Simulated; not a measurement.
TePtSe:

```
CELL_PARAMETERS angstrom
3.90767 0.00000 0.00000
-1.95383 3.38414 0.00000
0.00000 0.00000 5.34241
ATOMIC_POSITIONS crystal
Pt 0.33333 0.66667 0.99249
Te 0.00000 0.00000 0.25261
Se 0.66667 0.33333 0.75490
```

The cell comes from a database or a generator and needn't be the stable form of this composition.

```yaml
Program: an electronic-structure code
Task: single point
Functional: PBEsol
Potentials_or_basis: all-electron LAPW, scalar-relativistic
Cutoff: 295 eV (chosen from the basis error)
Basis_error_allowed: 0.001 eV/atom
k_mesh: 8 × 8 × 5
Occupations: fermi-dirac, width 0.05 eV
Spin: no spin polarisation
```

On this cell: pressure -2.4 GPa; largest force 0.108 eV/Å; band gap on the k mesh none (metal or under the smearing width).

The same run follows on a disturbed copy (atoms moved at random, drawn with an rms of 0.05 Å):

```
Pt Te Se
1.0
     3.90767    0.00000    0.00000
    -1.95383    3.38414    0.00000
     0.00000    0.00000    5.34241
Pt Te Se
1 1 1
Direct
  0.32149 0.66288 0.99480
  0.00595 0.01340 0.25377
  0.66922 0.32918 0.75093
```

Q: What changes?

A: The energy (extrapolated to zero smearing) moves by +10.6 meV/atom; pressure -2.7 GPa; largest force 0.744 eV/Å; band gap on the k mesh none (metal or under the smearing width).

Forces on the atoms (eV/Å):
```
Pt   0.496  0.430 -0.350
Te  -0.227 -0.427  0.031
Se  -0.269 -0.002  0.319
```

Stress tensor (GPa, compression positive):
```
-3.01 -0.11  0.05
-0.11 -1.61 -1.28
 0.05 -1.28 -3.55
```

Time and hardware: of two timed runs behind this (PBEsol single point; inputs of 3 atoms), the shorter took 40 s of wall time and the longer 2.8 min, on 2 threads of Arm Neoverse V1. Launch command: `dft run input.yaml --threads 2 --pin off --max-ram 8192MiB --backend cpu --events-out ev --progress --plain --runs-dir out`. The hosts were shared, so the times are rough. The program was a development build.
